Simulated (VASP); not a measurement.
Wanted: the native input for a VASP 6.6.1 run.

```
Task                   : single point
Functional             : PBE
Potentials or basis    : VASP PAW PBE potentials, release 64 (Ta_sv_GW, C_GW)
Cutoff                 : 500 eV
k mesh                 : 5 × 5 × 5
Occupations            : gaussian, width 0.02 eV
Spin                   : no spin polarisation
Further INCAR settings : ALGO = Normal; EDIFF = 1e-06; NBANDS = 16
```

The structure of TaC lies in POSCAR:

```
TaC
1.0
    0.0000000000      2.2230000000      2.2230000000
    2.2230000000      0.0000000000      2.2230000000
    2.2230000000      2.2230000000      0.0000000000
Ta C
1 1
Direct
    0.0000000000      0.0000000000      0.0000000000
    0.5000000000      0.5000000000      0.5000000000
```

These files were run (other wordings do the same):

INCAR

```
SYSTEM = TaC
ALGO = Normal
EDIFF = 1E-6
ENCUT = 500
GGA = PE
ISIF = 2
ISMEAR = 0
LASPH = .TRUE.
LCHARG = .TRUE.
LELF = .TRUE.
LREAL = .FALSE.
LVHAR = .TRUE.
LWAVE = .FALSE.
NBANDS = 16
NELM = 100
PREC = Accurate
SIGMA = 0.02
```

KPOINTS

```
k-points
0
G
  5 5 5
  0 0 0
```

Potentials or basis: VASP PAW PBE potentials, release 64 (Ta_sv_GW, C_GW).

Run with:

```console
$ cat potpaw_PBE.64/Ta_sv_GW/POTCAR potpaw_PBE.64/C_GW/POTCAR > POTCAR
$ mpirun -np 1 vasp_std > vasp.out
```

Results of the run:

- Pressure: 5.9 GPa
- Band gap on the k mesh: none (metal or under the smearing width)

Caveat: the k mesh is coarse (spacing up to 0.49 Å⁻¹), so the values aren't converged; the cutoff is under 1.25 times the usual one of these potentials, so pressure, stress and relaxed cells hold a basis-set (Pulay) error.

Wall time 4.4 s on 1 thread of AMD EPYC 9R45 (Zen 5), with other jobs on the host, peak memory 0.11 GiB.
